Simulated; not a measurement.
ThTe:

```
Th Te
1.0
     3.83800    0.00000    0.00000
     0.00000    3.83800    0.00000
     0.00000    0.00000    3.83800
Th Te
1 1
Direct
  0.50000 0.50000 0.50000
  0.00000 0.00000 0.00000
```

Base run:

* Program: an electronic-structure code
* Functional: RPBE
* Potentials or basis: built-in PAW
* Cutoff: 420 eV (not typed: the program's choice for these potentials)
* k mesh: 7 × 7 × 7
* Occupations: fermi-dirac, width 0.05 eV
* Spin: no spin polarisation

Its results: band gap on the k mesh none (metal or under the smearing width); pressure 2.7 GPa.

Task: After a change of settings the same cell gave: band gap on the k mesh none (metal or under the smearing width); pressure -2.5 GPa. Which change was it?
A. functional from RPBE to BLYP
B. functional from RPBE to r2SCAN; cutoff from 420 eV (not typed: the program's choice for these potentials) to 500 eV (not typed: the program's choice for these potentials)
C. functional from RPBE to revPBE
D. functional from RPBE to PBEsol

Result: D.

PBEsol binds more tightly than RPBE, so the same cell stands under less pressure.

Caveats: spin-orbit coupling is left out, which moves the levels of the heavy elements; the PAW data sets come from PBE, with cores solved anew for the run's functional, which leaves a small shift of forces and pressure.

Runs at the PBE level aren't shown here.

Time and hardware: 6 timed runs behind this (inputs of 2 atoms) took 1.7 to 3.7 s of wall time each (median 2 s), on 2 threads of Arm Neoverse V2. Of these: PBEsol band structure, 1.7 s; BLYP band structure, 1.8 s; RPBE band structure, 1.8 s; revPBE band structure, 2.4 s; r2SCAN band structure, 3.7 s. This isn't a like-for-like benchmark. The hosts were shared, so the times are rough. The program was a development build.
